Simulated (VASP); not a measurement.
# LiBr (Fm-3m) in VASP: a series of runs

Runs on LiBr. Level: PBE+D3(BJ). Tasks: single point, relaxation of cell and atoms.

Program: VASP 6.6.1. These are calculated values, not measurements. Logs are shortened: lines on timing, memory, paths and dates and some standing lists are left out, and cuts for length are marked.

### 1 The structure

The structure is cubic, space group Fm-3m (No. 225). Conventional cell: a = 5.380 Å, b = 5.380 Å, c = 5.380 Å, α = 90.00°, β = 90.00°, γ = 90.00°. Around Li (site symmetry m-3m) lie 6 Br at 2.69 Å. Around Br (site symmetry m-3m) lie 6 Li at 2.69 Å.

### 2 Single point, PBE+D3(BJ)

INCAR reads:

```
PREC     = Accurate       # precision mode
ENCUT    = 520            # plane-wave cutoff, eV
EDIFF    = 1E-6           # SCF threshold, eV
ISMEAR   = 0              # smearing method
SIGMA    = 0.02           # smearing width, eV
LREAL    = False          # projectors in reciprocal space
LASPH    = True           # aspherical terms in the spheres
NELM     = 100            # most SCF steps
ALGO     = Normal         # electronic algorithm
ISIF     = 2              # what is computed and relaxed
LWAVE    = False          # write WAVECAR
LCHARG   = False          # write CHGCAR
GGA      = PE             # functional
IVDW     = 12             # dispersion correction
NBANDS   = 12             # bands
```

KPOINTS reads:

```
Automatic mesh
0
Gamma
  6 6 6
```

POSCAR reads:

```
LiBr
1.0
    0.0000000000      2.6900626027      2.6900626027
    2.6900626027      0.0000000000      2.6900626027
    2.6900626027      2.6900626027      0.0000000000
Li Br
1 1
Direct
    0.0000000000      0.0000000000      0.0000000000
    0.5000000000      0.5000000000      0.5000000000
```

Potentials or basis: VASP PAW PBE potentials, release 64 (Li_sv, Br).

Command:

```sh
cat potpaw_PBE.64/Li_sv/POTCAR potpaw_PBE.64/Br/POTCAR > POTCAR
mpirun -np 1 vasp_std > vasp.out
```

OUTCAR:

```text
PREC = Accurate
   ENCUT = 520
   EDIFF = 1E-6
   ISMEAR = 0
   LREAL = False
   LASPH = True
   NELM = 100
   ISIF = 2
   GGA = PE
   IVDW = 12
 IVDW          = 12

 ion  position               nearest neighbor table
   1  0.000  0.000  0.000-   2 2.69   2 2.69   2 2.69   2 2.69   2 2.69   2 2.69
   2  0.500  0.500  0.500-   1 2.69   1 2.69   1 2.69   1 2.69   1 2.69   1 2.69

  LATTYP: Found a face centered cubic cell.
 ALAT       =     5.3801252054

  Lattice vectors:

 A1 = (   0.0000000000,   2.6900626027,   2.6900626027)
 A2 = (   2.6900626027,   0.0000000000,   2.6900626027)
 A3 = (   2.6900626027,   2.6900626027,   0.0000000000)

Analysis of symmetry for initial positions (statically):
=====================================================================
 Subroutine PRICEL returns:
 Original cell was already a primitive cell.

 Routine SETGRP: Setting up the symmetry group for a
 face centered cubic supercell.

 Subroutine GETGRP returns: Found 48 space group operations
 (whereof 48 operations were pure point group operations)
 out of a pool of 48 trial point group operations.

The static configuration has the point symmetry O_h .

Analysis of symmetry for dynamics (positions and initial velocities):
=====================================================================
 Subroutine PRICEL returns:
 Original cell was already a primitive cell.

 Routine SETGRP: Setting up the symmetry group for a
 face centered cubic supercell.

 Subroutine GETGRP returns: Found 48 space group operations
 (whereof 48 operations were pure point group operations)
 out of a pool of 48 trial point group operations.

The dynamic configuration has the point symmetry O_h .

 Subroutine INISYM returns: Found 48 space group operations
 (whereof 48 operations are pure point group operations),
 and found     1 'primitive' translations

----------------------------------------------------------------------------------------

                                     Primitive cell

  volume of cell :      38.9329

  direct lattice vectors                    reciprocal lattice vectors
     0.000000000  2.690062603  2.690062603    -0.185869280  0.185869280  0.185869280
     2.690062603  0.000000000  2.690062603     0.185869280 -0.185869280  0.185869280
     2.690062603  2.690062603  0.000000000     0.185869280  0.185869280 -0.185869280

  length of vectors
     3.804323016  3.804323016  3.804323016     0.321935037  0.321935037  0.321935037

  position of ions in fractional coordinates (direct lattice)
     0.000000000  0.000000000  0.000000000
     0.500000000  0.500000000  0.500000000

  ion indices of the primitive-cell ions
   primitive index   ion index
                 1           1
                 2           2

----------------------------------------------------------------------------------------

 KPOINTS: Automatic mesh

Automatic generation of k-mesh.
 Grid dimensions read from file:
 generate k-points for:    6    6    6

 Generating k-lattice:

  Cartesian coordinates                     Fractional coordinates (reciprocal lattice)
    -0.030978213  0.030978213  0.030978213     0.166666667  0.000000000  0.000000000
     0.030978213 -0.030978213  0.030978213     0.000000000  0.166666667  0.000000000
     0.030978213  0.030978213 -0.030978213     0.000000000  0.000000000  0.166666667

  Length of vectors
     0.053655840  0.053655840  0.053655840

  Shift w.r.t. Gamma in fractional coordinates (k-lattice)
     0.000000000  0.000000000  0.000000000

 Subroutine IBZKPT returns following result:
 ===========================================

 Found     16 irreducible k-points:

 Following reciprocal coordinates:
            Coordinates               Weight
  0.000000  0.000000  0.000000      1.000000
  0.166667  0.000000  0.000000      8.000000
  0.333333  0.000000  0.000000      8.000000
  0.500000  0.000000  0.000000      4.000000
  0.166667  0.166667  0.000000      6.000000
  0.333333  0.166667  0.000000     24.000000
[... 8 lines left out ...]
 -0.333333  0.333333  0.166667     24.000000
 -0.333333  0.500000  0.166667     12.000000
   k-points           NKPTS =     16   k-points in BZ     NKDIM =     16   number of bands    NBANDS=     12
   number of dos      NEDOS =    301   number of ions     NIONS =      2
   total plane-waves  NPLWV =  21952
   dimension x,y,z NGX =    28 NGY =   28 NGZ =   28
   dimension x,y,z NGXF=    56 NGYF=   56 NGZF=   56
   ions per type =               1   1
   NGX,Y,Z   is equivalent  to a cutoff of  12.24, 12.24, 12.24 a.u.
   NGXF,Y,Z  is equivalent  to a cutoff of  24.47, 24.47, 24.47 a.u.
 SYSTEM =  unknown system
   PREC   = accura    normal or accurate (medium, high low for compatibility)
   ISTART =      0    job   : 0-new  1-cont  2-samecut
   ICHARG =      2    charge: 1-file 2-atom 10-const
   ISPIN  =      1    spin polarized calculation?
   LNONCOLLINEAR =      F non collinear calculations
   LSORBIT =      F    spin-orbit coupling
   LASPH  =      T    aspherical Exc in radial PAW
   ENCUT  =  520.0 eV  38.22 Ry    6.18 a.u.   7.07  7.07  7.07*2*pi/ulx,y,z
   NELM   =    100;   NELMIN=  2; NELMDL= -5     # of ELM steps
   EDIFF  = 0.1E-05   stopping-criterion for ELM
   LREAL  =      F    real-space projection
   EDIFFG = 0.1E-04   stopping-criterion for IOM
   NSW    =      0    number of steps for IOM
   IBRION =     -1    ionic relax: 0-MD 1-quasi-New 2-CG
   NFREE  =      0    steps in history (QN), initial steepest desc. (CG)
   ISIF   =      2    stress and relaxation
   ISYM   =      2    0-nonsym 1-usesym 2-fastsym
   POTIM  = 0.5000    time-step for ionic-motion
   TEBEG  =    0.0;   TEEND  =   0.0 temperature during run
   PSTRESS=    0.0 pullay stress
   NELECT =      10.0000    total number of electrons
   NUPDOWN=      -1.0000    fix difference up-down
   EMIN   =  10.00;   EMAX   =-10.00  energy-range for DOS
   EFERMI =   0.00;   METHOD = LEGACY
   ISMEAR =     0;   SIGMA  =   0.02  broadening in eV -4-tet -1-fermi 0-gaus
   EFERMI_NEDOS =   21; number of points for ismear=-14 and -15
   IALGO  =     38    algorithm
   IMIX   =      4    mixing-type and parameters
     AMIX     =   0.40;   BMIX     =  1.00
     AMIX_MAG =   1.60;   BMIX_MAG =  1.00
  volume/ion in A,a.u.               =      19.47       131.37
  Fermi-wavevector in a.u.,A,eV,Ry     =   1.040645  1.966533 14.734310  1.082941
  Thomas-Fermi vector in A             =   2.175230
   LORBIT       =      0    0 simple, 1 ext, 2 COOP (PROOUT), +10 PAW based schemes
   GGA     = PE    functional components
   LHFCALC =     F    Hartree Fock is set to
   AEXX    =    0.0000 exact exchange contribution
   IVDW    =    12    specifies the selected vdW correction
   LEPSILON=     F    determine dielectric tensor
   LRPA    =     F    only Hartree local field effects (RPA)
 non-spin polarized calculation
 Gauss-broadening in eV      SIGMA  =   0.02
  energy-cutoff  :      520.00
  volume of cell :       38.93
 maximum number of plane-waves:      1067
   NGX = 15   NGY = 15   NGZ = 15

 number of electron      10.0000000 magnetization

 number of electron       9.9999984 magnetization

 Free energy of the ion-electron system (eV)
  ---------------------------------------------------
  ext. energy  EPLUGINS =         0.00000000
  ---------------------------------------------------
  free energy    TOTEN  =        -6.62551488 eV

  energy without entropy =       -6.62551488  energy(sigma->0) =       -6.62551488

 E-fermi :   1.0599     XC(G=0):  -8.7060

 val. band max:        0.7982888456   @ k =   0.0000   0.0000   0.0000
 cond. band min:       6.0540103977   @ k =   0.0000   0.0000   0.0000
 fundamental gap:      5.2557215520
 Fermi energy:         1.0599341932

 k-point     1 :       0.0000    0.0000    0.0000
  band No.  band energies     occupation
      1     -43.5174      2.00000
      2     -12.8723      2.00000
      3       0.7983      2.00000
      4       0.7983      2.00000
      5       0.7983      2.00000
      6       6.0540      0.00000
      7      11.3459      0.00000
      8      11.3459      0.00000
      9      11.3459      0.00000
     10      13.3334      0.00000
     11      13.3335      0.00000
     12      13.3335      0.00000

 k-point     2 :       0.1667    0.0000    0.0000
  band No.  band energies     occupation
      1     -43.5169      2.00000
      2     -12.7448      2.00000
      3      -0.2300      2.00000
      4       0.7178      2.00000
      5       0.7178      2.00000
      6       6.8178      0.00000
      7      10.4908      0.00000
      8      10.8562      0.00000
      9      10.8562      0.00000
     10      12.4988      0.00000
     11      12.4988      0.00000
     12      13.8280      0.00000

 k-point     3 :       0.3333    0.0000    0.0000
  band No.  band energies     occupation
      1     -43.5162      2.00000
      2     -12.4674      2.00000
      3      -1.7377      2.00000
      4       0.5715      2.00000
      5       0.5715      2.00000
      6       6.7578      0.00000
      7       9.4307      0.00000
      8       9.4307      0.00000
      9      11.7943      0.00000
     10      14.3993      0.00000
     11      14.4671      0.00000
     12      14.4671      0.00000
[... 166 lines left out ...]
 k-point    15 :      -0.3333    0.3333    0.1667
  band No.  band energies     occupation
      1     -43.5155      2.00000
      2     -12.1484      2.00000
      3      -1.8744      2.00000
      4      -1.1753      2.00000
      5      -0.1341      2.00000
      6       8.5847      0.00000
      7       8.8333      0.00000
      8      10.7043      0.00000
      9      11.2017      0.00000
     10      14.3061      0.00000
     11      15.1968      0.00000
     12      18.1674      0.00000

 k-point    16 :      -0.3333    0.5000    0.1667
  band No.  band energies     occupation
      1     -43.5154      2.00000
      2     -12.0881      2.00000
      3      -2.0222      2.00000
      4      -1.0908      2.00000
      5      -0.4698      2.00000
      6       8.0992      0.00000
      7       9.1454      0.00000
      8      10.8275      0.00000
      9      11.7084      0.00000
     10      14.3436      0.00000
     11      16.4692      0.00000
     12      18.6231      0.00000

------------------------ aborting loop because EDIFF is reached ----------------------------------------

 Edisp (eV)   -0.51436

 E8    (eV) :    -0.2095

  FORCE on cell =-STRESS in cart. coord.  units (eV):
  Direction    XX          YY          ZZ          XY          YZ          ZX
  --------------------------------------------------------------------------------------
  -------------------------------------------------------------------------------------
  Total      -0.00845    -0.00845    -0.00845    -0.00000     0.00000    -0.00000
  in kB      -0.34759    -0.34759    -0.34759    -0.00000     0.00000    -0.00000
  external pressure =       -0.35 kB  Pullay stress =        0.00 kB

 VOLUME and BASIS-vectors are now :
 -----------------------------------------------------------------------------
  energy-cutoff  :      520.00
  volume of cell :       38.93
      direct lattice vectors                 reciprocal lattice vectors
     0.000000000  2.690062603  2.690062603    -0.185869280  0.185869280  0.185869280
     2.690062603  0.000000000  2.690062603     0.185869280 -0.185869280  0.185869280
     2.690062603  2.690062603  0.000000000     0.185869280  0.185869280 -0.185869280

 POSITION                                       TOTAL-FORCE (eV/Angst)
 -----------------------------------------------------------------------------------
      0.00000      0.00000      0.00000        -0.000000      0.000000     -0.000000
      2.69006      2.69006      2.69006         0.000000     -0.000000      0.000000
 -----------------------------------------------------------------------------------
    total drift:                                0.000000      0.000000      0.000000

  FREE ENERGIE OF THE ION-ELECTRON SYSTEM (eV)
  ---------------------------------------------------
  free  energy   TOTEN  =        -7.1398787887 eV

  energy  without entropy=       -7.1398787887  energy(sigma->0) =       -7.13987879
```

It took 19 s on 1 thread of AMD EPYC 7R13, shared host; peak memory 0.13 GiB.

What came out:

| Item | Value |
| --- | --- |
| Free energy | -7.1399 eV |
| Band gap on the k mesh | 5.26 eV, direct |
| Dispersion energy per atom | -0.257 eV |

Caveat: the cutoff is under 1.25 times the usual one of these potentials, so pressure, stress and relaxed cells hold a basis-set (Pulay) error. A k mesh can miss the band edges.

### 3 Relaxation of cell and atoms, PBE+D3(BJ)

This run uses another cell than the first one, of 20.81 Å³/atom, 1.069 times its volume.

INCAR reads:

```
SYSTEM = LiBr
PREC = Accurate
ENCUT = 600
EDIFF = 1E-6
ISMEAR = 0
SIGMA = 0.02
LREAL = .False.
LASPH = .True.
NELM = 60
ALGO = Normal
ISIF = 3
LWAVE = .False.
LCHARG = .False.
GGA = PE
IVDW = 12
IBRION = 2
NSW = 80
EDIFFG = -0.005
```

KPOINTS reads:

```
Automatic mesh
0
Gamma
  6 6 6
  0 0 0
```

POSCAR reads:

```
LiBr
1.0
    0.0000000000      2.7506500000      2.7506500000
    2.7506500000      0.0000000000      2.7506500000
    2.7506500000      2.7506500000      0.0000000000
Li Br
1 1
Direct
    0.0000000000      0.0000000000      0.0000000000
    0.5000000000      0.5000000000      0.5000000000
```

Potentials or basis: VASP PAW PBE potentials, release 64 (Li_sv, Br).

Command:

```sh
cat potpaw_PBE.64/Li_sv/POTCAR potpaw_PBE.64/Br/POTCAR > POTCAR
mpirun -np 1 vasp_std > vasp.out
```

OUTCAR:

```text
SYSTEM = LiBr
   PREC = Accurate
   ENCUT = 600
   EDIFF = 1E-6
   ISMEAR = 0
   LREAL = .False.
   LASPH = .True.
   NELM = 60
   ISIF = 3
   GGA = PE
   IVDW = 12
   IBRION = 2
   NSW = 80
   EDIFFG = -0.005
 IVDW          = 12

 ion  position               nearest neighbor table
   1  0.000  0.000  0.000-
   2  0.500  0.500  0.500-

  LATTYP: Found a face centered cubic cell.
 ALAT       =     5.5013000000

  Lattice vectors:

 A1 = (   0.0000000000,   2.7506500000,   2.7506500000)
 A2 = (   2.7506500000,   0.0000000000,   2.7506500000)
 A3 = (   2.7506500000,   2.7506500000,   0.0000000000)

Analysis of symmetry for initial positions (statically):
=====================================================================
 Subroutine PRICEL returns:
 Original cell was already a primitive cell.

 Routine SETGRP: Setting up the symmetry group for a
 face centered cubic supercell.

 Subroutine GETGRP returns: Found 48 space group operations
 (whereof 48 operations were pure point group operations)
 out of a pool of 48 trial point group operations.

The static configuration has the point symmetry O_h .

Analysis of symmetry for dynamics (positions and initial velocities):
=====================================================================
 Subroutine PRICEL returns:
 Original cell was already a primitive cell.
[... 127 lines left out ...]
   IVDW    =    12    specifies the selected vdW correction
   LEPSILON=     F    determine dielectric tensor
   LRPA    =     F    only Hartree local field effects (RPA)
 conjugate gradient relaxation of ions
 non-spin polarized calculation
 Gauss-broadening in eV      SIGMA  =   0.02
  energy-cutoff  :      600.00
  volume of cell :       41.62
 maximum number of plane-waves:      1411
   NGX = 15   NGY = 15   NGZ = 15

--------------------------------------- Ionic step        1  -------------------------------------------

 number of electron      10.0000007 magnetization

 Free energy of the ion-electron system (eV)
  ---------------------------------------------------
  ext. energy  EPLUGINS =         0.00000000
  ---------------------------------------------------
  free energy    TOTEN  =        -6.64342617 eV

  energy without entropy =       -6.64342617  energy(sigma->0) =       -6.64342617

------------------------ aborting loop because EDIFF is reached ----------------------------------------

 Edisp (eV)   -0.47994

 E8    (eV) :    -0.1955
[... 111 lines left out ...]
--------------------------------------- Ionic step        4  -------------------------------------------

 number of electron       9.9999994 magnetization

 Free energy of the ion-electron system (eV)
  ---------------------------------------------------
  ext. energy  EPLUGINS =         0.00000000
  ---------------------------------------------------
  free energy    TOTEN  =        -6.62458420 eV

  energy without entropy =       -6.62458420  energy(sigma->0) =       -6.62458420

 E-fermi :   0.9079     XC(G=0):  -8.7193

 val. band max:        0.8218826391   @ k =   0.0000   0.0000   0.0000
 cond. band min:       6.0908023148   @ k =   0.0000   0.0000   0.0000
 fundamental gap:      5.2689196757
 Fermi energy:         0.9078993345

 k-point     1 :       0.0000    0.0000    0.0000
  band No.  band energies     occupation
      1     -43.4866      2.00000
      2     -12.8611      2.00000
      3       0.8219      2.00000
      4       0.8219      2.00000
      5       0.8219      2.00000
      6       6.0908      0.00000
      7      11.3711      0.00000
      8      11.3711      0.00000
      9      11.3711      0.00000
[... 211 lines left out ...]
  FREE ENERGIE OF THE ION-ELECTRON SYSTEM (eV)
  ---------------------------------------------------
  free  energy   TOTEN  =        -7.1405935651 eV

  energy  without entropy=       -7.1405935651  energy(sigma->0) =       -7.14059357

 reached required accuracy - stopping structural energy minimisation
```

It took 56 s on 1 thread of AMD EPYC 7R13, shared host; peak memory 0.16 GiB.

What came out:

* Free energy: -7.1406 eV
* Relaxed volume: 19.41 Å³/atom
* Relaxed cell: a = 3.800 Å, b = 3.800 Å, c = 3.800 Å, α = 60.00°, β = 60.00°, γ = 60.00°
* Space group after relaxing (to 0.05 Å): Fm-3m (No. 225)
* Energy gained by relaxing: 8.6 meV/atom
* Ionic steps: 4
* Pressure after relaxing: 0.0 GPa
* Band gap on the k mesh: 5.27 eV, direct
* Dispersion energy per atom: -0.258 eV

Step by step:
| step | energy change (eV) | largest force (eV/Å) | pressure (GPa) | volume (Å³) |
| --- | --- | --- | --- | --- |
| 1 | 0.0000 | 0.0000 | -1.84 | 41.62 |
| 2 | -0.0128 | 0.0000 | -1.00 | 40.20 |
| 3 | -0.0172 | 0.0000 | -0.10 | 38.95 |
| 4 | -0.0172 | 0.0000 | 0.01 | 38.81 |

Final structure:
```yaml
crystal:
  lattice:
    - [0.00000, 2.68728, 2.68728]
    - [2.68728, 0.00000, 2.68728]
    - [2.68728, 2.68728, 0.00000]
  atoms:
    - { symbol: Li, position: [0.00000, 0.00000, 0.00000] }
    - { symbol: Br, position: [0.50000, 0.50000, 0.50000] }
```

Caveat: the cutoff is under 1.25 times the usual one of these potentials, so pressure, stress and relaxed cells hold a basis-set (Pulay) error.
